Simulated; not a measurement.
# TiPbO3: how the free axis answers a strain

TiPbO3, Pm-3m, a = 3.967 Å. The structure is a Materials Project entry; whether it is the stable form wasn't checked. The program: PBE, PAW, 420 eV, Γ-centred 8×8×8 mesh on 5 atoms, Gaussian smearing 0.02 eV; no spin polarisation. Series: biaxial strain in the a-b plane, c and atoms relaxed; x is the strain in per cent. y is the change of c in per cent of 3.967 Å.

```tsv
x (%)	y (%)
-4.5	?
-3.0	2.82
-1.5	1.34
0.0	0.00
1.5	-1.19
3.0	-2.23
4.5	-3.13
```

Q: Fit y = c1 x + c2 x² to the other rows, say what c1 measures, and predict the missing y.

A: Least squares on the rows shown. y = −0.8423 x + 0.03266 x². With no stress along c, c1 = −2C12/C11 = -0.842. At x = -4.5 the fit asked for gives 4.45 %. The run gave 4.45 %, the same to the digits shown.

Spin–orbit coupling is left out, which can shift energies with elements as heavy as these.

Symmetry holds off the tilts and polar distortions that many cubic perovskites undergo.

Cost: 14 of the runs behind this (inputs of 5 atoms) needed 1.7 to 46 s of wall time each (median 11 s), on one thread of Arm Neoverse V2 or Intel Xeon 6975P-C (Granite Rapids). The hosts were shared, and the program was a development build.
